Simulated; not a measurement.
## CuPd: what relativity and spin–orbit coupling change

```
CELL_PARAMETERS angstrom
2.98042 0.00000 0.00000
0.00000 2.98042 0.00000
0.00000 0.00000 2.98042
ATOMIC_POSITIONS crystal
Cu 0.00000 0.00000 0.00000
Pd 0.50000 0.50000 0.50000
```

Atom numbers follow the list: Cu1, Pd2.

Structure from Materials Project entry mp-1018029 (possibly hypothetical), not relaxed further.

Spin polarisation is left out, and whether a magnetic state lies lower isn't shown here.

One fixed cell is solved with PBEsol by full-potential LAPW under different relativistic treatments. Pressure is positive in compression.

Numerical set-up: a Γ-centred 12×12×12 k mesh, Fermi–Dirac smearing of 0.08 eV, basis error target 0.25 meV/atom, no spin polarisation.

| setting | P (GPa) |
| --- | --- |
| scalar-relativistic | -3.36 |
| non-relativistic | ? |
| with spin–orbit coupling | -3.36 |
| scalar-relativistic, point nuclei | -3.37 |
| scalar-relativistic, inner shells corrected to Dirac | -3.35 |

Q: Give the missing entry: row "non-relativistic", column "P (GPa)".

A: 3.62.

Run times: 5 timed runs behind this (inputs of 2 atoms) needed 35 s to 7.4 min of wall time each (median 41 s), on one thread (processor not recorded). The program was a development build.
